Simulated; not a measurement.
# SnPbO3, space group Pm-3m: a short molecular-dynamics run

With the program, Python API.

Notebook, run cell by cell (the value of a cell's last expression is shown):

In [1]:
```python
import dft as az
from ase import Atoms
from ase.neighborlist import neighbor_list
import numpy as np
```

In [2]:
```python
lattice = az.Lattice.of(
    (4.127671, 0.0, 0.0),
    (0.0, 4.127671, 0.0),
    (0.0, 0.0, 4.127671),
)
sites = [
    ("Sn", (0.5, 0.5, 0.5)),
    ("Pb", (0.0, 0.0, 0.0)),
    ("O", (0.5, 0.5, 0.0)),
    ("O", (0.5, 0.0, 0.5)),
    ("O", (0.0, 0.5, 0.5)),
]
xtal = az.Crystal(lattice=lattice)
for symbol, position in sites:
    xtal = xtal.atom(symbol, position)

len(xtal.resolved().sites)
```
Out [2]:
```text
5
```

In [3]:
```python
# a coarse mesh keeps each step cheap
model = (
    xtal.supercell(2, 1, 1).calculation()
    .functional(az.Functional.LDA)
    .pseudopotentials("paw")
    .kpoints(1, 2, 2)  # the mesh must be finer for metals
    .occupations(az.OccupationsMethod.COLD)  # fractional filling near the Fermi level
    .md("nvt_nose_hoover", timestep=2.0, steps=25, temperature=2000, initial_velocities="maxwell_boltzmann", seed=958)
)
steps = []
```

In [4]:
```python
def collect(event):
    if event["event"] == "md_step":
        steps.append(event["data"])


outcome = model.session().plan().execute(on_event=collect)
report = outcome.report
```
```text
DeckWarning: md: disabling space-group detection — thermal motion breaks the input geometry's symmetry, so no spatial operation reduces the k-mesh or symmetrises the density; time reversal is kept, [...]
DeckWarning: basis.ecutwfc = 420 eV, auto-derived from the records' recommended cutoffs: set by Sn (normal level)
```

In [5]:
```python
[(site.symbol, site.position_frac.round(4).tolist()) for site in outcome.lattice.sites]
```
Out [5]:
```text
[(<Element.SN: 'Sn'>, [0.2754, 0.5051, 0.4674]), (<Element.PB: 'Pb'>, [-0.0103, -0.0346, 0.0122]),
 (<Element.O: 'O'>, [0.2687, 0.537, -0.0677]), (<Element.O: 'O'>, [0.3006, 0.0182, 0.4293]),
 (<Element.O: 'O'>, [0.0212, 0.5128, 0.3155]), (<Element.SN: 'Sn'>, [0.7486, 0.545, 0.5069]),
 (<Element.PB: 'Pb'>, [0.4882, -0.0163, 0.0341]), (<Element.O: 'O'>, [0.7651, 0.62, -0.0033]),
 (<Element.O: 'O'>, [0.739, 0.046, 0.5737]), (<Element.O: 'O'>, [0.513, 0.5527, 0.3434])]
```

In [6]:
```python
outcome.unlabelled_reasons
```

In [7]:
```python
type(outcome).__name__, type(report).__name__
```
Out [7]:
```text
('RunOutcome', 'dict')
```

In [8]:
```python
print(" step   t (fs)     E_pot (eV)   E_kin (eV)    T (K)")
for s in steps[::2]:
    print(f"{s['step']:5d} {s['time_fs']:8.1f} {s['lagrangian_ev']:14.4f} {s['e_kin_ev']:12.4f} {s['temperature_k']:8.1f}")
```
```text
 step   t (fs)     E_pot (eV)   E_kin (eV)    T (K)
    0      0.0    -38293.4169       2.3267   2000.0
    2      4.0    -38293.3871       2.2971   1974.6
    4      8.0    -38293.3164       2.2271   1914.4
    6     12.0    -38293.2450       2.1561   1853.4
    8     16.0    -38293.1852       2.0963   1802.0
   10     20.0    -38293.0937       2.0051   1723.6
   12     24.0    -38292.9105       1.8238   1567.7
   14     28.0    -38292.6228       1.5402   1323.9
   16     32.0    -38292.2914       1.2148   1044.2
   18     36.0    -38292.0321       0.9623    827.2
   20     40.0    -38291.9634       0.9003    773.9
   22     44.0    -38292.1329       1.0771    925.9
   24     48.0    -38292.4717       1.4265   1226.2
```

In [9]:
```python
temperature = np.array([s["temperature_k"] for s in steps])
print(f"mean temperature of the second half {temperature[len(steps) // 2 :].mean():.1f} K")

with open("trajectory.xyz", "w") as handle:
    for s in steps[::5]:
        handle.write(f"{len(s['positions_ang'])}\nt = {s['time_fs']} fs\n")
        for site, xyz in zip(outcome.lattice.sites, s["positions_ang"]):
            handle.write("{} {:.4f} {:.4f} {:.4f}\n".format(site.symbol, *xyz))
```
```text
mean temperature of the second half 1056.8 K
```

In [10]:
```python
symbols = [site.symbol for site in outcome.lattice.sites]
pairs = np.concatenate([neighbor_list("d", Atoms(symbols, positions=s["positions_ang"], cell=outcome.lattice.cell_ang, pbc=True), 4.5) for s in steps[len(steps) // 2 :]])
counts, edges = np.histogram(pairs, bins=np.arange(0.5, 4.51, 0.25))
for low, count in zip(edges, counts / (len(symbols) * len(steps[len(steps) // 2 :]))):
    print(f"{low:4.2f}-{low + 0.25:4.2f} A  {count:6.2f} neighbours an atom")
```
```text
0.50-0.75 A    0.00 neighbours an atom
0.75-1.00 A    0.00 neighbours an atom
1.00-1.25 A    0.00 neighbours an atom
1.25-1.50 A    0.00 neighbours an atom
1.50-1.75 A    0.00 neighbours an atom
1.75-2.00 A    0.18 neighbours an atom
2.00-2.25 A    2.14 neighbours an atom
2.25-2.50 A    1.34 neighbours an atom
2.50-2.75 A    1.28 neighbours an atom
2.75-3.00 A    2.71 neighbours an atom
3.00-3.25 A    2.22 neighbours an atom
3.25-3.50 A    2.40 neighbours an atom
3.50-3.75 A    2.71 neighbours an atom
3.75-4.00 A    1.00 neighbours an atom
4.00-4.25 A    6.12 neighbours an atom
4.25-4.50 A    3.23 neighbours an atom
```

It writes `trajectory.xyz`:
```text
10
t = 0.0 fs
Sn 2.0638 2.0638 2.0638
Pb 0.0000 0.0000 0.0000
O 2.0638 2.0638 0.0000
O 2.0638 0.0000 2.0638
O 0.0000 2.0638 2.0638
Sn 6.1915 2.0638 2.0638
Pb 4.1277 0.0000 0.0000
O 6.1915 2.0638 0.0000
O 6.1915 0.0000 2.0638
O 4.1277 2.0638 2.0638
10
t = 10.0 fs
Sn 2.1171 2.0626 2.0464
Pb -0.0158 -0.0283 0.0068
O 2.0703 2.0607 -0.0101
O 2.1895 0.0379 1.9972
O -0.0185 2.0529 1.7591
Sn 6.1817 2.0952 2.0817
Pb 4.1072 -0.0142 0.0279
O 6.2129 2.1296 -0.0168
O 6.1162 0.1154 2.1865
O 4.2151 2.1859 1.8878
10
t = 20.0 fs
Sn 2.1684 2.0649 2.0289
Pb -0.0328 -0.0567 0.0159
O 2.0838 2.0674 -0.0574
O 2.3107 0.0479 1.9340
O 0.0024 2.0566 1.4691
Sn 6.1775 2.1329 2.0963
Pb 4.0877 -0.0294 0.0573
O 6.2413 2.2137 -0.0221
O 6.0580 0.1520 2.3028
O 4.2124 2.3129 1.6989
10
t = 30.0 fs
Sn 2.2144 2.0708 2.0079
Pb -0.0506 -0.0856 0.0275
O 2.1128 2.0918 -0.1490
O 2.4125 0.0373 1.8745
O 0.0486 2.0780 1.2585
Sn 6.1783 2.1753 2.1046
Pb 4.0688 -0.0453 0.0881
O 6.2723 2.3232 -0.0219
O 6.0318 0.1268 2.3902
O 4.1593 2.4144 1.5193
10
t = 40.0 fs
Sn 2.2505 2.0779 1.9767
Pb -0.0683 -0.1145 0.0394
O 2.1591 2.1395 -0.2447
O 2.4730 0.0431 1.8193
O 0.1074 2.1029 1.1973
Sn 6.1794 2.2156 2.1033
Pb 4.0497 -0.0589 0.1171
O 6.2966 2.4455 -0.0209
O 6.0464 0.1223 2.4181
O 4.1556 2.4173 1.4120
10
t = 50.0 fs
Sn 2.2735 2.0849 1.9291
Pb -0.0851 -0.1426 0.0505
O 2.2182 2.2165 -0.2795
O 2.4813 0.0753 1.7720
O 0.1746 2.1169 1.3025
Sn 6.1802 2.2495 2.0922
Pb 4.0305 -0.0672 0.1408
O 6.3161 2.5590 -0.0136
O 6.1006 0.1899 2.3679
O 4.2350 2.2813 1.4176
```

Reading the output:
- Absolute energies stand on the zero of these potentials, so only differences at equal settings mean something. A total without «per atom» is that of the whole cell that was run.
- The k-point mesh is coarse, and energy and stress weren't tested for convergence.
- Spin-orbit coupling, which matters for elements this heavy, is left out.
- The structure comes from a database of computed cells and needn't be a stable or known phase.
- Warnings are shown shortened and without file and line.
- A small cell, a coarse mesh and a very short run: it shows the set-up and gives no equilibrium averages.
- The whole script took 26 s on 1 thread of Intel(R) Xeon(R) Platinum 8488C (Sapphire Rapids), with other jobs on the host, peak memory 0.54 GiB.
